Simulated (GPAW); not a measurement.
# InTe (Pm-3m) in GPAW: reference runs

Aim: a first look at InTe with PBE, on the cell as given and on a disturbed one.

All numbers are computed with GPAW 26.7.0; they aren't measurements. Logs are shortened: lines on timing, memory, paths and dates and some standing lists are left out, and cuts for length are marked. The log counts tension as positive stress, the text compression.

### Step 1. The crystal as given

The structure is cubic, space group Pm-3m (No. 221). The conventional cell has a = 3.882 Å, b = 3.882 Å, c = 3.882 Å, α = 90.00°, β = 90.00°, γ = 90.00°. Around Te (site symmetry m-3m) lie 8 In at 3.36 Å. In (site symmetry m-3m) has 8 Te at 3.36 Å as nearest neighbours.

The cell comes from a database or a generator and needn't be the stable form of this composition.

### Step 2. Single point, PBE

File run.py:

```python
from ase import Atoms
from ase.dft.bandgap import bandgap
from ase.io import write
from ase.units import Bohr, GPa
from gpaw import GPAW, PW
from gpaw.elf import elf_from_dft_calculation

atoms = Atoms(['Te', 'In'],
              cell=[[3.882356, 0.0, 0.0],
                    [0.0, 3.882356, 0.0],
                    [0.0, 0.0, 3.882356]],
              scaled_positions=[[0.5, 0.5, 0.5],
                                [0.0, 0.0, 0.0]],
              pbc=True)

calc = GPAW(mode=PW(600),
            xc='PBE',
            kpts={'size': (7, 7, 7), 'gamma': True},
            occupations={'name': 'fermi-dirac', 'width': 0.05},
            nbands=18,
            convergence={'density': 1e-05, 'energy': 1e-05},
            maxiter=150,
            txt='gpaw.txt')
atoms.calc = calc
energy = atoms.get_potential_energy()
forces = atoms.get_forces()
stress = atoms.get_stress()
calc.write('gs.gpw')
write('result.traj', atoms)
print(f'Energy: {energy:.6f} eV')
print('Forces (eV/A):')
print(forces.round(4))
print('Stress (GPa):', (stress / GPa).round(3))
print('Fermi level:', round(calc.get_fermi_level(), 4), 'eV')
print(f'Gap: {bandgap(calc)[0]:.4f} eV, direct: {bandgap(calc, direct=True)[0]:.4f} eV')

# fields on the real-space grid
write('density.cube', atoms, data=calc.get_pseudo_density() * Bohr**3)
write('potential.cube', atoms, data=calc.get_electrostatic_potential())
write('elf.cube', atoms, data=elf_from_dft_calculation(calc).data)
```

Potentials or basis: GPAW PAW data sets (gpaw-data 1.2.1), pw.

The run is started by

```sh
> OMP_NUM_THREADS=1 python run.py
```

gpaw.txt:

```text
__  _  _
 | _ |_)|_||  |
 |__||  | ||/\| - 26.7.0

Input parameters:
  mode=PW(ecut=600.0),
  convergence={'density': 1e-05, 'energy': 1e-05},
  kpts=MonkhorstPack(size=(7, 7, 7), gamma=True),
  maxiter=150,
  nbands=18,
  occupations=Occupations(name='fermi-dirac', width=0.05),
  xc=XC(name='PBE')

Diagonalizing LCAO Hamiltonian
Converting LCAO to pw mode
   .---------.
  /|         |
 * |         |
 | |         |
 | |   Te    |
 | .---------.
 |/         /
 In--------*

Atoms  # Å, Bohr magnetons
|   | symbol |        x |        y |        z |    initial magnetic moments |
|---|--------|----------|----------|----------|-----------------------------|
| 0 |     Te | 1.941178 | 1.941178 | 1.941178 | ( 0.0000,  0.0000,  0.0000) |
| 1 |     In | 0.000000 | 0.000000 | 0.000000 | ( 0.0000,  0.0000,  0.0000) |

Unit cell  # Å
| periodic |        x |        y |        z |  lengths |    angles |
|----------|----------|----------|----------|----------|-----------|
|      yes | 3.882356 | 0.000000 | 0.000000 | 3.882356 | 90.000000 |
|      yes | 0.000000 | 3.882356 | 0.000000 | 3.882356 | 90.000000 |
|      yes | 0.000000 | 0.000000 | 3.882356 | 3.882356 | 90.000000 |

Number of symmetries: 48
Symmetry operations  # r_c * U_cc + t_c -> r_c
|    | kind |            matrix            |
|----|------|------------------------------|
|  0 |  E   |  1, 0, 0,  0, 1, 0,  0, 0, 1 |
|  1 |  σ   |  1, 0, 0,  0, 1, 0,  0, 0,-1 |
|  2 |  σ   |  1, 0, 0,  0, 0, 1,  0, 1, 0 |
|  3 |  C4  |  1, 0, 0,  0, 0, 1,  0,-1, 0 |
|  4 |  C4  |  1, 0, 0,  0, 0,-1,  0, 1, 0 |
|  5 |  σ   |  1, 0, 0,  0, 0,-1,  0,-1, 0 |
|  6 |  σ   |  1, 0, 0,  0,-1, 0,  0, 0, 1 |
|  7 |  C2  |  1, 0, 0,  0,-1, 0,  0, 0,-1 |
|  8 |  σ   |  0, 1, 0,  1, 0, 0,  0, 0, 1 |
|  9 |  C2  |  0, 1, 0,  1, 0, 0,  0, 0,-1 |
| 10 |  C3  |  0, 1, 0,  0, 0, 1,  1, 0, 0 |
| 11 |  S6  |  0, 1, 0,  0, 0, 1, -1, 0, 0 |
| 12 |  S6  |  0, 1, 0,  0, 0,-1,  1, 0, 0 |
| 13 |  C3  |  0, 1, 0,  0, 0,-1, -1, 0, 0 |
| 14 |  C4  |  0, 1, 0, -1, 0, 0,  0, 0, 1 |
| 15 |  S4  |  0, 1, 0, -1, 0, 0,  0, 0,-1 |
| 16 |  C3  |  0, 0, 1,  1, 0, 0,  0, 1, 0 |
| 17 |  S6  |  0, 0, 1,  1, 0, 0,  0,-1, 0 |
| 18 |  σ   |  0, 0, 1,  0, 1, 0,  1, 0, 0 |
| 19 |  C4  |  0, 0, 1,  0, 1, 0, -1, 0, 0 |
| 20 |  C2  |  0, 0, 1,  0,-1, 0,  1, 0, 0 |
| 21 |  S4  |  0, 0, 1,  0,-1, 0, -1, 0, 0 |
| 22 |  S6  |  0, 0, 1, -1, 0, 0,  0, 1, 0 |
| 23 |  C3  |  0, 0, 1, -1, 0, 0,  0,-1, 0 |
| 24 |  S6  |  0, 0,-1,  1, 0, 0,  0, 1, 0 |
| 25 |  C3  |  0, 0,-1,  1, 0, 0,  0,-1, 0 |
| 26 |  C4  |  0, 0,-1,  0, 1, 0,  1, 0, 0 |
| 27 |  σ   |  0, 0,-1,  0, 1, 0, -1, 0, 0 |
| 28 |  S4  |  0, 0,-1,  0,-1, 0,  1, 0, 0 |
| 29 |  C2  |  0, 0,-1,  0,-1, 0, -1, 0, 0 |
| 30 |  C3  |  0, 0,-1, -1, 0, 0,  0, 1, 0 |
| 31 |  S6  |  0, 0,-1, -1, 0, 0,  0,-1, 0 |
| 32 |  C4  |  0,-1, 0,  1, 0, 0,  0, 0, 1 |
| 33 |  S4  |  0,-1, 0,  1, 0, 0,  0, 0,-1 |
| 34 |  S6  |  0,-1, 0,  0, 0, 1,  1, 0, 0 |
| 35 |  C3  |  0,-1, 0,  0, 0, 1, -1, 0, 0 |
| 36 |  C3  |  0,-1, 0,  0, 0,-1,  1, 0, 0 |
| 37 |  S6  |  0,-1, 0,  0, 0,-1, -1, 0, 0 |
| 38 |  σ   |  0,-1, 0, -1, 0, 0,  0, 0, 1 |
| 39 |  C2  |  0,-1, 0, -1, 0, 0,  0, 0,-1 |
| 40 |  σ   | -1, 0, 0,  0, 1, 0,  0, 0, 1 |
| 41 |  C2  | -1, 0, 0,  0, 1, 0,  0, 0,-1 |
| 42 |  C2  | -1, 0, 0,  0, 0, 1,  0, 1, 0 |
| 43 |  S4  | -1, 0, 0,  0, 0, 1,  0,-1, 0 |
| 44 |  S4  | -1, 0, 0,  0, 0,-1,  0, 1, 0 |
| 45 |  C2  | -1, 0, 0,  0, 0,-1,  0,-1, 0 |
| 46 |  C2  | -1, 0, 0,  0,-1, 0,  0, 0, 1 |
| 47 |  i   | -1, 0, 0,  0,-1, 0,  0, 0,-1 |

BZ-sampling:
  Number of BZ points: 343
  Number of IBZ points: 20

  Monkhorst-Pack size: [7, 7, 7]
  Monkhorst-Pack shift: [0, 0, 0]

K-points  # in reciprocal-cell coordinates
|     |                                coordinates |     weight |
|-----|--------------------------------------------|------------|
|   0 | (  0.00000000,   0.00000000,   0.00000000) | 0.00291545 |
|   1 | (  0.14285714,   0.00000000,   0.00000000) | 0.01749271 |
|   2 | (  0.14285714,   0.14285714,   0.00000000) | 0.03498542 |
|   3 | (  0.14285714,   0.14285714,   0.14285714) | 0.02332362 |
|   4 | (  0.28571429,   0.00000000,   0.00000000) | 0.01749271 |
|   5 | (  0.28571429,   0.14285714,   0.00000000) | 0.06997085 |
|   6 | (  0.28571429,   0.14285714,   0.14285714) | 0.06997085 |
|   7 | (  0.28571429,   0.28571429,   0.00000000) | 0.03498542 |
|   8 | (  0.28571429,   0.28571429,   0.14285714) | 0.06997085 |
|   9 | (  0.28571429,   0.28571429,   0.28571429) | 0.02332362 |
| ... |                                            |            |
|  19 | (  0.42857143,   0.42857143,   0.42857143) | 0.02332362 |

Plane wave coefficients: 1969
Cutoff: 600.0 eV

Spin-components: 1 (collinear spins)
Bands:           18
Projectors:      11
Spin-degeneracy: 2
Datatype:        complex128

Parallelization:
  kpt:    1
  domain: 1
  band:   1

Density:
  Valence electrons: 19.0
  Components: 1
  Grid points: [24 24 24]
  Charge: 0.0  # |e|

Potential:
  Grid points: [24 24 24]

species:
  Te:
    name:    Tellurium
    Z:       52.0
    valence: 6
    core:    46
    charge:  0.0  # [|e|]
    compensation charges:
      type: gauss
      rc: 0.36  # [Å]
      lmax: 2
    cutoffs:
      filter: 2.09  # [Å]
      core: 3.17  # [Å]
    projectors
    | kind |    occ | energy [eV] | rcut [Å] |
    |------|--------|-------------|----------|
    |   5s |  2.000 |     -15.089 |    1.180 |
    |   5p |  4.000 |      -5.955 |    1.196 |
    |    s |        |      12.123 |    1.180 |
    |    p |        |      21.256 |    1.196 |
    |    d |        |       0.000 |    1.238 |

    Using partial waves for Te as LCAO basis

  In:
    name:    Indium
    Z:       49.0
    valence: 13
    core:    36
    charge:  0.0  # [|e|]
    compensation charges:
      type: gauss
      rc: 0.36  # [Å]
      lmax: 2
    cutoffs:
      filter: 2.09  # [Å]
      core: 2.48  # [Å]
    projectors
    | kind |    occ | energy [eV] | rcut [Å] |
    |------|--------|-------------|----------|
    |   5s |  2.000 |      -8.203 |    1.185 |
    |   5p |  1.000 |      -2.521 |    1.244 |
    |   4d | 10.000 |     -18.629 |    1.148 |
    |    s |        |      19.008 |    1.185 |
    |    p |        |      24.691 |    1.244 |
    |    d |        |       8.583 |    1.148 |

    Using partial waves for In as LCAO basis

Reference energy: -344766.103094  # eV

eigensolver:
  PPCG
  Converge bands: occupied
  niter=2

density mixing:
  MSR1-Mixer
  Pratt-step length: 0.05
  Maximum mixing coefficient: 0.75
  Old densities: 10
  SVD Regularization: 0.005
  Good broyden scale: 1.0
  Trust region scale: 1.0
  Backstep threshold: 4.0
  History deletion threshold: 6.0
  Fourier metric: weight=20.0, sigma=0.015

occupation numbers:
  Fermi-Dirac:
    width: 0.0500  # eV

poisson solver:
  ecut: 4800.0  # eV

xc functional:
  name: PBE with 2 nearest neighbor stencil

convergence criteria:
- Maximum integral of absolute [dens]ity change: 1e-05 electrons / valence electron
- Maximum [total energy] change in last 3 cyles: 1e-05 eV / valence electron
- Maximum integral of absolute [eigenst]ate change: 4e-08 eV^2 / valence electron
maximum number of iterations: 150

SCF iterations
|iter     | |      energy | eigst |  dens |
|---------|-|-------------|-------|-------|
|iter:   1| |   -6.212824 | -0.34 |       |
|iter:   2| |   -6.192594 | -2.45 | -1.43 |
|iter:   3| |   -6.119822 | -2.44 | -1.47 |
|iter:   4| |   -6.118102 | -3.57 | -2.05 |
|iter:   5| |   -6.118055 | -4.60 | -2.56 |
|iter:   6| |   -6.118066c| -5.85 | -3.27 |
|iter:   7| |   -6.118073c| -6.77 | -3.75 |
|iter:   8| |   -6.118073c| -7.63c| -4.84 |
|iter:   9| |   -6.118073c| -8.34c| -5.23c|

Converged in 9 steps
Energy contributions relative to reference atoms: (reference = -344766.103094)

Energy contributions:
  Kinetic:          17.133879
  Coulomb:         -16.451314
  Zero:              0.289549
  External:          0.000000
  Xc:               -7.081247
  Entropy:          -0.017878
  Spinorbit:         0.000000
  ----------------------------
  Free energy:      -6.127012
  Extrapolated:     -6.118073

dipole moment: (-13.077608, -13.077608, -13.077608)  # |e|*Ang

Fermi level: 6.383
Eigenvalues  # (at kpt = [0.000, 0.000, 0.000])
| band index |      eig [eV] | occ [0-2] |
|------------|---------------|-----------|
|          0 |        -8.039 |     2.000 |
|        ... |               |           |
|          2 |        -7.948 |     2.000 |
|          3 |        -7.948 |     2.000 |
|          4 |        -7.948 |     2.000 |
|          5 |        -5.692 |     2.000 |
|          6 |         3.075 |     2.000 |
|          7 |         5.032 |     2.000 |
[... 8 lines left out ...]
|         16 |        18.183 |     0.000 |
|         17 |        18.183 |     0.000 |

No gap
No difference between direct/indirect transitions

Forces  # eV/Ang
|        x |        y |        z |
|----------|----------|----------|
| -0.00000 | -0.00000 |  0.00000 |  # Te   0
| -0.00000 | -0.00000 | -0.00000 |  # In   1

Stress tensor  # eV/Ang^3
|        x |        y |        z |
|----------|----------|----------|
| 0.001268 | 0.000000 | 0.000000 |
| 0.000000 | 0.001268 | 0.000000 |
| 0.000000 | 0.000000 | 0.001268 |

# Writing to gs.gpw (mode='')
```

It took 9.5 s on 1 thread of Intel Xeon Platinum 8488C (Sapphire Rapids), shared host; peak memory 0.16 GiB.

What came out:

| Item | Value |
| --- | --- |
| Free energy | -6.1270 eV |
| Pressure | -0.2 GPa |
| Band gap on the k mesh | none (metal or under the smearing width) |

### Step 3. Single point, PBE (atoms moved at random, drawn with an rms of 0.05 Å)

run.py, as its differences from that of step 2:

```diff
@@ -3,5 +3,4 @@
 from ase.io import write
-from ase.units import Bohr, GPa
+from ase.units import GPa
 from gpaw import GPAW, PW
-from gpaw.elf import elf_from_dft_calculation
 
@@ -11,4 +10,4 @@
                     [0.0, 0.0, 3.882356]],
-              scaled_positions=[[0.5, 0.5, 0.5],
-                                [0.0, 0.0, 0.0]],
+              scaled_positions=[[0.502593, 0.50426, 0.498064],
+                                [0.001359, 0.009914, 0.007565]],
               pbc=True)
@@ -35,6 +34 @@
 print(f'Gap: {bandgap(calc)[0]:.4f} eV, direct: {bandgap(calc, direct=True)[0]:.4f} eV')
-
-# fields on the real-space grid
-write('density.cube', atoms, data=calc.get_pseudo_density() * Bohr**3)
-write('potential.cube', atoms, data=calc.get_electrostatic_potential())
-write('elf.cube', atoms, data=elf_from_dft_calculation(calc).data)
```

Potentials or basis: GPAW PAW data sets (gpaw-data 1.2.1), pw.

The run is started by

```sh
> OMP_NUM_THREADS=1 python run.py
```

gpaw.txt:

```text
__  _  _
 | _ |_)|_||  |
 |__||  | ||/\| - 26.7.0

Input parameters:
  mode=PW(ecut=600.0),
  convergence={'density': 1e-05, 'energy': 1e-05},
  kpts=MonkhorstPack(size=(7, 7, 7), gamma=True),
  maxiter=150,
  nbands=18,
  occupations=Occupations(name='fermi-dirac', width=0.05),
  xc=XC(name='PBE')

Diagonalizing LCAO Hamiltonian
Converting LCAO to pw mode
   .---------.
  /|         |
 * |         |
 | |         |
 | |   Te    |
 | .---------.
 |/         /
 In--------*

Atoms  # Å, Bohr magnetons
|   | symbol |        x |        y |        z |    initial magnetic moments |
|---|--------|----------|----------|----------|-----------------------------|
| 0 |     Te | 1.951245 | 1.957717 | 1.933662 | ( 0.0000,  0.0000,  0.0000) |
| 1 |     In | 0.005276 | 0.038490 | 0.029370 | ( 0.0000,  0.0000,  0.0000) |

Unit cell  # Å
| periodic |        x |        y |        z |  lengths |    angles |
|----------|----------|----------|----------|----------|-----------|
|      yes | 3.882356 | 0.000000 | 0.000000 | 3.882356 | 90.000000 |
|      yes | 0.000000 | 3.882356 | 0.000000 | 3.882356 | 90.000000 |
|      yes | 0.000000 | 0.000000 | 3.882356 | 3.882356 | 90.000000 |

Number of symmetries: 1
Symmetry operations  # r_c * U_cc + t_c -> r_c
|   | kind |            matrix            |
|---|------|------------------------------|
| 0 |  E   |  1, 0, 0,  0, 1, 0,  0, 0, 1 |

BZ-sampling:
  Number of BZ points: 343
  Number of IBZ points: 172

  Monkhorst-Pack size: [7, 7, 7]
  Monkhorst-Pack shift: [0, 0, 0]

K-points  # in reciprocal-cell coordinates
|     |                                coordinates |     weight |
|-----|--------------------------------------------|------------|
|   0 | (  0.00000000,   0.00000000,   0.00000000) | 0.00291545 |
|   1 | (  0.00000000,   0.00000000,   0.14285714) | 0.00583090 |
|   2 | (  0.00000000,   0.00000000,   0.28571429) | 0.00583090 |
|   3 | (  0.00000000,   0.00000000,   0.42857143) | 0.00583090 |
|   4 | (  0.00000000,   0.14285714,  -0.42857143) | 0.00583090 |
|   5 | (  0.00000000,   0.14285714,  -0.28571429) | 0.00583090 |
|   6 | (  0.00000000,   0.14285714,  -0.14285714) | 0.00583090 |
|   7 | (  0.00000000,   0.14285714,   0.00000000) | 0.00583090 |
|   8 | (  0.00000000,   0.14285714,   0.14285714) | 0.00583090 |
|   9 | (  0.00000000,   0.14285714,   0.28571429) | 0.00583090 |
| ... |                                            |            |
| 171 | (  0.42857143,   0.42857143,   0.42857143) | 0.00583090 |

Plane wave coefficients: 1969
Cutoff: 600.0 eV

Spin-components: 1 (collinear spins)
Bands:           18
Projectors:      11
Spin-degeneracy: 2
Datatype:        complex128

Parallelization:
  kpt:    1
  domain: 1
  band:   1

Density:
  Valence electrons: 19.0
  Components: 1
  Grid points: [24 24 24]
  Charge: 0.0  # |e|

Potential:
  Grid points: [24 24 24]

species:
  Te:
    name:    Tellurium
    Z:       52.0
    valence: 6
    core:    46
    charge:  0.0  # [|e|]
    compensation charges:
      type: gauss
      rc: 0.36  # [Å]
      lmax: 2
    cutoffs:
      filter: 2.09  # [Å]
      core: 3.17  # [Å]
    projectors
    | kind |    occ | energy [eV] | rcut [Å] |
    |------|--------|-------------|----------|
    |   5s |  2.000 |     -15.089 |    1.180 |
    |   5p |  4.000 |      -5.955 |    1.196 |
    |    s |        |      12.123 |    1.180 |
    |    p |        |      21.256 |    1.196 |
    |    d |        |       0.000 |    1.238 |

    Using partial waves for Te as LCAO basis

  In:
    name:    Indium
    Z:       49.0
    valence: 13
    core:    36
    charge:  0.0  # [|e|]
    compensation charges:
      type: gauss
      rc: 0.36  # [Å]
      lmax: 2
    cutoffs:
      filter: 2.09  # [Å]
      core: 2.48  # [Å]
    projectors
    | kind |    occ | energy [eV] | rcut [Å] |
    |------|--------|-------------|----------|
    |   5s |  2.000 |      -8.203 |    1.185 |
    |   5p |  1.000 |      -2.521 |    1.244 |
    |   4d | 10.000 |     -18.629 |    1.148 |
    |    s |        |      19.008 |    1.185 |
    |    p |        |      24.691 |    1.244 |
    |    d |        |       8.583 |    1.148 |

    Using partial waves for In as LCAO basis

Reference energy: -344766.103094  # eV

eigensolver:
  PPCG
  Converge bands: occupied
  niter=2

density mixing:
  MSR1-Mixer
  Pratt-step length: 0.05
  Maximum mixing coefficient: 0.75
  Old densities: 10
  SVD Regularization: 0.005
  Good broyden scale: 1.0
  Trust region scale: 1.0
  Backstep threshold: 4.0
  History deletion threshold: 6.0
  Fourier metric: weight=20.0, sigma=0.015

occupation numbers:
  Fermi-Dirac:
    width: 0.0500  # eV

poisson solver:
  ecut: 4800.0  # eV

xc functional:
  name: PBE with 2 nearest neighbor stencil

convergence criteria:
- Maximum integral of absolute [dens]ity change: 1e-05 electrons / valence electron
- Maximum [total energy] change in last 3 cyles: 1e-05 eV / valence electron
- Maximum integral of absolute [eigenst]ate change: 4e-08 eV^2 / valence electron
maximum number of iterations: 150

SCF iterations
|iter     | |      energy | eigst |  dens |
|---------|-|-------------|-------|-------|
|iter:   1| |   -6.212957 | -0.35 |       |
|iter:   2| |   -6.192725 | -2.44 | -1.43 |
|iter:   3| |   -6.119956 | -2.45 | -1.47 |
|iter:   4| |   -6.118196 | -3.57 | -2.05 |
|iter:   5| |   -6.118159 | -4.61 | -2.57 |
|iter:   6| |   -6.118170c| -5.84 | -3.26 |
|iter:   7| |   -6.118177c| -6.75 | -3.74 |
|iter:   8| |   -6.118177c| -7.62c| -4.84 |
|iter:   9| |   -6.118177c| -8.33c| -5.22c|

Converged in 9 steps
Energy contributions relative to reference atoms: (reference = -344766.103094)

Energy contributions:
  Kinetic:          17.159996
  Coulomb:         -16.472962
  Zero:              0.289536
  External:          0.000000
  Xc:               -7.085844
  Entropy:          -0.017808
  Spinorbit:         0.000000
  ----------------------------
  Free energy:      -6.127081
  Extrapolated:     -6.118177

dipole moment: (-12.995851, -12.527316, -12.673812)  # |e|*Ang

Fermi level: 6.384
Eigenvalues  # (at kpt = [0.000, 0.000, 0.000])
| band index |      eig [eV] | occ [0-2] |
|------------|---------------|-----------|
|          0 |        -8.040 |     2.000 |
|        ... |               |           |
|          2 |        -7.948 |     2.000 |
|          3 |        -7.948 |     2.000 |
|          4 |        -7.948 |     2.000 |
|          5 |        -5.693 |     2.000 |
|          6 |         3.076 |     2.000 |
|          7 |         5.031 |     2.000 |
[... 8 lines left out ...]
|         16 |        18.181 |     0.000 |
|         17 |        18.182 |     0.000 |

No gap
No difference between direct/indirect transitions

Forces  # eV/Ang
|        x |        y |        z |
|----------|----------|----------|
|  0.00032 | -0.00149 | -0.00261 |  # Te   0
| -0.00031 |  0.00156 |  0.00266 |  # In   1

Stress tensor  # eV/Ang^3
|        x |         y |         z |
|----------|-----------|-----------|
| 0.001173 |  0.000012 |  0.000019 |
| 0.000012 |  0.001180 | -0.000088 |
| 0.000019 | -0.000088 |  0.001195 |

# Writing to gs.gpw (mode='')
```

stdout:

```text
Energy: -6.118177 eV
Forces (eV/A):
[[ 0.0003 -0.0015 -0.0026]
 [-0.0003  0.0016  0.0027]]
Stress (GPa): [ 0.188  0.189  0.191 -0.014  0.003  0.002]
Fermi level: 6.3836 eV
Gap: 0.0000 eV, direct: 0.0000 eV
```

Wall time 58 s (1 thread of Intel Xeon Platinum 8488C (Sapphire Rapids), shared host); peak memory 0.31 GiB.

What came out:

```
Free energy            : -6.1271 eV
Pressure               : -0.2 GPa
Largest force          : 0.003 eV/Å
Band gap on the k mesh : none (metal or under the smearing width)
```

Forces on the atoms (eV/Å):
```
Te   0.000 -0.001 -0.003
In   0.000  0.002  0.003
```

Levels at points of the mesh, in eV from the Fermi level:
| k point | band 7 | band 8 | band 9 | band 10 | band 11 | band 12 |
| --- | --- | --- | --- | --- | --- | --- |
| (0.00, 0.00, 0.00) | -3.31 | -1.35 | -1.35 | -1.35 | 4.14 | 4.15 |

The run has no spin-orbit coupling, so splittings on Te are missing.
